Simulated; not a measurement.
## How much do the gradients of CaTi₄P₆O₂₄ depend on the method?

Cell: a Materials Project structure (computed, not necessarily an observed phase), atoms as given.

Space group R-3:H (No. 148); a = 8.5618, c = 22.1009 Å, γ = 120.00°.

```csv
site,Wyckoff,site symmetry,x,y,z
Ca,3a,-3.,0.0000,0.0000,0.0000
Ti2,6c,3.,0.0000,0.0000,0.6400
Ti3,6c,3.,0.0000,0.0000,0.8516
P,18f,1,0.0457,0.3844,0.4143
O12,18f,1,0.7900,0.8441,0.4073
O18,18f,1,0.1542,0.6631,0.5806
O23,18f,1,0.0033,0.8146,0.1933
O29,18f,1,0.1556,0.9474,0.6932
```

One atom of each set is listed; the run and its k-mesh use a cell of 35 atoms with edges of 8.87, 8.87, 8.87 Å.

First run. Computed with an electronic-structure code: DFT, PBE, plane waves and PAW, scalar-relativistic, 420 eV cutoff, Γ-centred 3×3×3 k-points, Fermi–Dirac smearing 0.02 eV.

```json
{"site": "Ca", "V_zz (10²¹ V/m²)": "-4.93", "η": "0.00"}
{"site": "Ti2", "V_zz (10²¹ V/m²)": "1.19", "η": "0.00"}
{"site": "Ti3", "V_zz (10²¹ V/m²)": "-0.26", "η": "0.00"}
{"site": "P", "V_zz (10²¹ V/m²)": "1.13", "η": "0.64"}
{"site": "O12", "V_zz (10²¹ V/m²)": "9.56", "η": "0.10"}
{"site": "O18", "V_zz (10²¹ V/m²)": "9.56", "η": "0.40"}
{"site": "O23", "V_zz (10²¹ V/m²)": "9.65", "η": "0.06"}
{"site": "O29", "V_zz (10²¹ V/m²)": "9.75", "η": "0.15"}
```

Second run. The same atoms and settings, except that the functional is r2SCAN and the cutoff is 500 eV.

**Question.** Given the first result, estimate the second.

**Answer.** 

```json
{"site": "Ca", "V_zz": "-5.08", "η": "0.00", "change of V_zz": "-0.15"}
{"site": "Ti2", "V_zz": "1.15", "η": "0.00", "change of V_zz": "-0.04"}
{"site": "Ti3", "V_zz": "-0.24", "η": "0.00", "change of V_zz": "+0.02"}
{"site": "P", "V_zz": "1.14", "η": "0.68", "change of V_zz": "+0.01"}
{"site": "O12", "V_zz": "9.83", "η": "0.11", "change of V_zz": "+0.27"}
{"site": "O18", "V_zz": "9.75", "η": "0.40", "change of V_zz": "+0.19"}
{"site": "O23", "V_zz": "9.89", "η": "0.06", "change of V_zz": "+0.24"}
{"site": "O29", "V_zz": "9.92", "η": "0.15", "change of V_zz": "+0.17"}
```

The largest change of V_zz is on O12, from 9.56 to 9.83. In per cent, |V_zz| changes by +3 on Ca, -3 on Ti, +1 on P, +2 to +3 on O (all sites that start above 0.5).

For the second run: At this cell the principal stresses reach 5 GPa in size with r2SCAN, which can matter for small gradients. The largest force is 0.3 eV/Å, so the atoms aren't at the calculated equilibrium and relaxing them would move these values.

Timing: of two timed runs behind this (inputs of 35 atoms), the shorter needed 78 s of wall time and the longer 2.7 min, on one thread of Arm Neoverse V1. Launch command: `dft run input.yaml --threads 1 --pin off --max-ram 2560MiB --backend cpu --events-out ev --progress --plain --runs-dir out`. The hosts were shared, and the program was a development build.
